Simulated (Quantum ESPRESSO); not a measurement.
# SrSi3Au (I4mm) in Quantum ESPRESSO: further runs, part 2 of 2

Quantum ESPRESSO 7.5.

## Step 3: Single point, LDA, 18.26 Å³/atom

Contents of pw.in:

```
&CONTROL
  calculation = 'scf'
  prefix = 'pwscf'
  outdir = './tmp'
  pseudo_dir = './pseudo'
  tprnfor = .true.
  tstress = .true.
  disk_io = 'nowf'
/
&SYSTEM
  ibrav = 0
  nat = 5
  ntyp = 3
  ecutwfc = 45
  ecutrho = 360
  nbnd = 24
  occupations = 'smearing'
  smearing = 'fd'
  degauss = 0.00367493
/
&ELECTRONS
  conv_thr = 1d-09
  electron_maxstep = 120
  mixing_beta = 0.5
/
ATOMIC_SPECIES
Au   196.9666 au_lda_v1.uspp.F.UPF
Sr    87.6200 sr_lda_v1.uspp.F.UPF
Si    28.0850 si_lda_v1.uspp.F.UPF
CELL_PARAMETERS angstrom
  -2.1686177193    2.1686177193    4.8537027108
   2.1686177193   -2.1686177193    4.8537027108
   2.1686177193    2.1686177193   -4.8537027108
ATOMIC_POSITIONS crystal
Au     0.6332358400    0.6332358400    0.0000000000
Sr     0.9990718900    0.9990718900    0.0000000000
Si     0.7558273400    0.2558273400    0.5000000000
Si     0.2558273400    0.7558273400    0.5000000000
Si     0.3785386000    0.3785386000    0.0000000000
K_POINTS automatic
9 9 9 0 0 0
```

Potentials or basis: GBRV 1.5 LDA.

Started as:

```console
OMP_NUM_THREADS=1 mpirun -n 2 pw.x -nk 2 -in pw.in > pw.out
```

pw.out:

```text
This program is part of the open-source Quantum ESPRESSO suite
     for quantum simulation of materials; please cite
         "P. Giannozzi et al., J. Phys.:Condens. Matter 21 395502 (2009);
         "P. Giannozzi et al., J. Phys.:Condens. Matter 29 465901 (2017);
         "P. Giannozzi et al., J. Chem. Phys. 152 154105 (2020);
     in publications or presentations arising from this work. More details at

     Message from routine setup:
     using ibrav=0 with symmetry is DISCOURAGED, use correct ibrav instead

     K-points division:     npool     =       2
     Subspace diagonalization in iterative solution of the eigenvalue problem:
     a serial algorithm will be used

     G-vector sticks info
     --------------------
     sticks:   dense  smooth     PW     G-vecs:    dense   smooth      PW
     Sum        3037    1523    461                70987    25151    4277

     Using Slab Decomposition

     bravais-lattice index     =            0
     lattice parameter (alat)  =      10.8498  a.u.
     unit-cell volume          =     616.1632 (a.u.)^3
     number of atoms/cell      =            5
     number of atomic types    =            3
     number of electrons       =        33.00
     number of Kohn-Sham states=           24
     kinetic-energy cutoff     =      45.0000  Ry
     charge density cutoff     =     360.0000  Ry
     scf convergence threshold =      1.0E-09
     mixing beta               =       0.5000
     number of iterations used =            8  plain     mixing
     Exchange-correlation= SLA  PZ   NOGX NOGC
                           (   1   1   0   0   0   0   0)

     celldm(1)=  10.849766  celldm(2)=   0.000000  celldm(3)=   0.000000
     celldm(4)=   0.000000  celldm(5)=   0.000000  celldm(6)=   0.000000

     crystal axes: (cart. coord. in units of alat)
               a(1) = (  -0.377713   0.377713   0.845379 )
               a(2) = (   0.377713  -0.377713   0.845379 )
               a(3) = (   0.377713   0.377713  -0.845379 )

     reciprocal axes: (cart. coord. in units 2 pi/alat)
               b(1) = (  0.000000  1.323758  0.591450 )
               b(2) = (  1.323758  0.000000  0.591450 )
               b(3) = (  1.323758  1.323758  0.000000 )

[... 47 lines left out ...]
     Si                4.00    28.08500     Si( 1.00)

      8 Sym. Ops. (no inversion) found

   Cartesian axes

     site n.     atom                  positions (alat units)
         1        Au     tau(   1) = (  -0.0000000   0.0000000   1.0706491  )
         2        Sr     tau(   2) = (   0.0000000  -0.0000000   1.6891896  )
         3        Si     tau(   3) = (   0.0000000   0.3777126   0.4325423  )
         4        Si     tau(   4) = (   0.3777126   0.0000000   0.4325423  )
         5        Si     tau(   5) = (  -0.0000000  -0.0000000   0.6400175  )

     number of k points=    75  Fermi-Dirac smearing, width (Ry)=  0.0037
                       cart. coord. in units 2pi/alat
        k(    1) = (   0.0000000   0.0000000   0.0000000), wk =   0.0027435
        k(    2) = (   0.1470842   0.1470842   0.0000000), wk =   0.0109739
        k(    3) = (   0.2941684   0.2941684   0.0000000), wk =   0.0109739
        k(    4) = (   0.4412526   0.4412526   0.0000000), wk =   0.0109739
        k(    5) = (   0.5883368   0.5883368   0.0000000), wk =   0.0109739
        k(    6) = (   0.1470842   0.0000000   0.0657167), wk =   0.0219479
[... 67 lines left out ...]
        k(   74) = (   0.0000000   0.0000000   0.5257337), wk =   0.0054870
        k(   75) = (  -0.0000000   1.1766735  -0.0000000), wk =   0.0109739

     Dense  grid:    70987 G-vectors     FFT dimensions: (  72,  72,  72)

     Smooth grid:    25151 G-vectors     FFT dimensions: (  48,  48,  48)

     Check: negative core charge=   -0.000002

     Initial potential from superposition of free atoms

     starting charge      32.9711, renormalised to      33.0000

     negative rho (up, down):  6.328E-02 0.000E+00
     Starting wfcs are   34 randomized atomic wfcs

     Self-consistent Calculation

     iteration #  1     ecut=    45.00 Ry     beta= 0.50
     Davidson diagonalization with overlap
     ethr =  1.00E-02,  avg # of iterations =  4.2

     negative rho (up, down):  6.382E-02 0.000E+00
[... 94 lines left out ...]
     iteration # 12     ecut=    45.00 Ry     beta= 0.50
     Davidson diagonalization with overlap
     ethr =  3.68E-12,  avg # of iterations =  2.0

     negative rho (up, down):  6.499E-02 0.000E+00

     End of self-consistent calculation

          k = 0.0000 0.0000 0.0000 (  3131 PWs)   bands (ev):

   -23.9187  -6.1787  -6.0118  -6.0118  -1.1797   3.4034   3.7971   4.3651
     4.3651   5.3538   6.2908   6.8600   7.2961   7.8006   7.8006  11.0285
    11.1845  11.1845  11.6967  14.7600  14.9395  14.9395  15.3111  16.6942
[... 441 lines left out ...]
   -23.9173  -6.2704  -6.0375  -6.0148  -0.3202   2.6337   3.1968   4.5993
     4.6080   4.6435   5.3475   6.5608   7.2794   8.1780  10.1519  11.6365
    12.5295  12.5831  12.9674  13.0216  13.6153  13.9113  14.6692  14.7387

     the Fermi energy is    11.1866 ev

!    total energy              =    -214.19027488 Ry
     estimated scf accuracy    <          2.6E-10 Ry
     smearing contrib. (-TS)   =      -0.00093348 Ry
     internal energy E=F+TS    =    -214.18934140 Ry

     The total energy is F=E-TS. E is the sum of the following terms:
     one-electron contribution =      -6.15376530 Ry
     hartree contribution      =      25.75366784 Ry
     xc contribution           =     -93.52671464 Ry
     ewald contribution        =    -140.26252929 Ry

     convergence has been achieved in  12 iterations

     negative rho (up, down):  6.499E-02 0.000E+00

     Forces acting on atoms (cartesian axes, Ry/au):

     atom    1 type  1   force =    -0.00000000    0.00000000   -0.00613265
     atom    2 type  2   force =    -0.00000000   -0.00000000   -0.00147959
     atom    3 type  3   force =     0.00000000   -0.00000000   -0.00152623
     atom    4 type  3   force =     0.00000000   -0.00000000   -0.00152623
     atom    5 type  3   force =    -0.00000000    0.00000000    0.01066470

     Total force =     0.012577     Total SCF correction =     0.000020

     Computing stress (Cartesian axis) and pressure

     negative rho (up, down):  6.499E-02 0.000E+00
          total   stress  (Ry/bohr**3)                   (kbar)     P=       16.11
   0.00011099   0.00000000   0.00000000           16.33        0.00        0.00
   0.00000000   0.00011099   0.00000000            0.00       16.33        0.00
   0.00000000   0.00000000   0.00010655            0.00        0.00       15.67

=------------------------------------------------------------------------------=
   JOB DONE.
=------------------------------------------------------------------------------=
```

It took 98 s on 2 MPI ranks of Arm Neoverse V2, shared host; peak memory 0.7 GiB.

Results:

| Property | Result |
| --- | --- |
| Free energy | -2914.2071 eV |
| Pressure | 1.6 GPa |
| Largest force | 0.274 eV/Å |
| Band gap on the k mesh | none (metal or under the smearing width) |

## Step 4: Single point, LDA, 18.65 Å³/atom

pw.in, as its differences from that of step 3:

```diff
@@ -30,5 +30,5 @@
 CELL_PARAMETERS angstrom
-  -2.1686177193    2.1686177193    4.8537027108
-   2.1686177193   -2.1686177193    4.8537027108
-   2.1686177193    2.1686177193   -4.8537027108
+  -2.1838901782    2.1838901782    4.8878848420
+   2.1838901782   -2.1838901782    4.8878848420
+   2.1838901782    2.1838901782   -4.8878848420
 ATOMIC_POSITIONS crystal
```

Started as:

```console
OMP_NUM_THREADS=1 mpirun -n 2 pw.x -nk 2 -in pw.in > pw.out
```

Wall time 1.7 min (2 MPI ranks of Arm Neoverse V2, shared host); peak memory 0.72 GiB.

The run converged. Its results:

```yaml
Free_energy: -2914.2138 eV
Pressure: -0.5 GPa
Largest_force: 0.251 eV/Å
Band_gap_on_the_k_mesh: none (metal or under the smearing width)
```

## Step 5: Single point, LDA, 19.04 Å³/atom

pw.in, as its differences from that of step 4:

```diff
@@ -30,5 +30,5 @@
 CELL_PARAMETERS angstrom
-  -2.1838901782    2.1838901782    4.8878848420
-   2.1838901782   -2.1838901782    4.8878848420
-   2.1838901782    2.1838901782   -4.8878848420
+  -2.1989519657    2.1989519657    4.9215954579
+   2.1989519657   -2.1989519657    4.9215954579
+   2.1989519657    2.1989519657   -4.9215954579
 ATOMIC_POSITIONS crystal
```

Started as:

```console
OMP_NUM_THREADS=1 mpirun -n 2 pw.x -nk 2 -in pw.in > pw.out
```

Wall time 1.7 min (2 MPI ranks of Arm Neoverse V2, shared host); peak memory 0.72 GiB.

The run converged. Its results:

```yaml
Free_energy: -2914.1959 eV
Pressure: -2.4 GPa
Largest_force: 0.228 eV/Å
Band_gap_on_the_k_mesh: none (metal or under the smearing width)
```

## Step 6: Single point, LDA, 19.43 Å³/atom

pw.in, as its differences from that of step 5:

```diff
@@ -30,5 +30,5 @@
 CELL_PARAMETERS angstrom
-  -2.1989519657    2.1989519657    4.9215954579
-   2.1989519657   -2.1989519657    4.9215954579
-   2.1989519657    2.1989519657   -4.9215954579
+  -2.2138102000    2.2138102000    4.9548504900
+   2.2138102000   -2.2138102000    4.9548504900
+   2.2138102000    2.2138102000   -4.9548504900
 ATOMIC_POSITIONS crystal
```

Potentials or basis: GBRV 1.5 LDA.

Started as:

```console
OMP_NUM_THREADS=1 mpirun -n 2 pw.x -nk 2 -in pw.in > pw.out
```

Run time: 1.7 min. Hardware: 2 MPI ranks of Arm Neoverse V2, shared host; peak memory 0.72 GiB.

The run converged. Its results:

```
Free energy            : -2914.1561 eV
Pressure               : -4.1 GPa
Largest force          : 0.205 eV/Å
Band gap on the k mesh : none (metal or under the smearing width)
```

## Step 7: Single point, LDA, 19.82 Å³/atom

pw.in, as its differences from that of step 6:

```diff
@@ -30,5 +30,5 @@
 CELL_PARAMETERS angstrom
-  -2.2138102000    2.2138102000    4.9548504900
-   2.2138102000   -2.2138102000    4.9548504900
-   2.2138102000    2.2138102000   -4.9548504900
+  -2.2284716220    2.2284716220    4.9876650257
+   2.2284716220   -2.2284716220    4.9876650257
+   2.2284716220    2.2284716220   -4.9876650257
 ATOMIC_POSITIONS crystal
```

Started as:

```console
OMP_NUM_THREADS=1 mpirun -n 2 pw.x -nk 2 -in pw.in > pw.out
```

It took 88 s on 2 MPI ranks of Arm Neoverse V2, shared host; peak memory 0.74 GiB.

Results (log left out):

```yaml
Free_energy: -2914.0970 eV
Pressure: -5.6 GPa
Largest_force: 0.181 eV/Å
Band_gap_on_the_k_mesh: none (metal or under the smearing width)
```

## Step 8: Single point, LDA, 20.20 Å³/atom

pw.in, as its differences from that of step 7:

```diff
@@ -30,5 +30,5 @@
 CELL_PARAMETERS angstrom
-  -2.2284716220    2.2284716220    4.9876650257
-   2.2284716220   -2.2284716220    4.9876650257
-   2.2284716220    2.2284716220   -4.9876650257
+  -2.2429426224    2.2429426224    5.0200533685
+   2.2429426224   -2.2429426224    5.0200533685
+   2.2429426224    2.2429426224   -5.0200533685
 ATOMIC_POSITIONS crystal
```

Started as:

```console
OMP_NUM_THREADS=1 mpirun -n 2 pw.x -nk 2 -in pw.in > pw.out
```

Wall time 1.7 min (2 MPI ranks of Arm Neoverse V2, shared host); peak memory 0.74 GiB.

The run converged. Its results:

```
Free energy            : -2914.0207 eV
Pressure               : -7.0 GPa
Largest force          : 0.158 eV/Å
Band gap on the k mesh : none (metal or under the smearing width)
```

## Step 9: Single point, LDA, 20.59 Å³/atom

pw.in, as its differences from that of step 8:

```diff
@@ -30,5 +30,5 @@
 CELL_PARAMETERS angstrom
-  -2.2429426224    2.2429426224    5.0200533685
-   2.2429426224   -2.2429426224    5.0200533685
-   2.2429426224    2.2429426224   -5.0200533685
+  -2.2572292663    2.2572292663    5.0520290928
+   2.2572292663   -2.2572292663    5.0520290928
+   2.2572292663    2.2572292663   -5.0520290928
 ATOMIC_POSITIONS crystal
```

Potentials or basis: GBRV 1.5 LDA.

Started as:

```console
OMP_NUM_THREADS=1 mpirun -n 2 pw.x -nk 2 -in pw.in > pw.out
```

Run time: 1.9 min. Hardware: 2 MPI ranks of Arm Neoverse V2, shared host; peak memory 0.78 GiB.

It converged, with:

```
Free energy            : -2913.9295 eV
Pressure               : -8.1 GPa
Largest force          : 0.190 eV/Å
Band gap on the k mesh : none (metal or under the smearing width)
```

## Step 10: Equation of state, LDA

This step only gathers the single runs of the series.

What came out:

| Item | Value |
| --- | --- |
| Equilibrium volume | 18.55 Å³/atom |
| Bulk modulus at fixed shape and positions | 100 GPa |
| Pressure derivative of the bulk modulus | 4.8 |

Energy against volume, from the lowest point:
| volume (Å³/atom) | energy (meV/atom) |
| --- | --- |
| 18.261 | 1.33 |
| 18.650 | 0.00 |
| 19.038 | 3.59 |
| 19.427 | 11.54 |
| 19.815 | 23.37 |
| 20.204 | 38.61 |
| 20.592 | 56.86 |

Caveat: the cell was scaled at fixed shape and fractional positions, which overstates the stiffness of a crystal with free parameters, most of all of layers and chains.
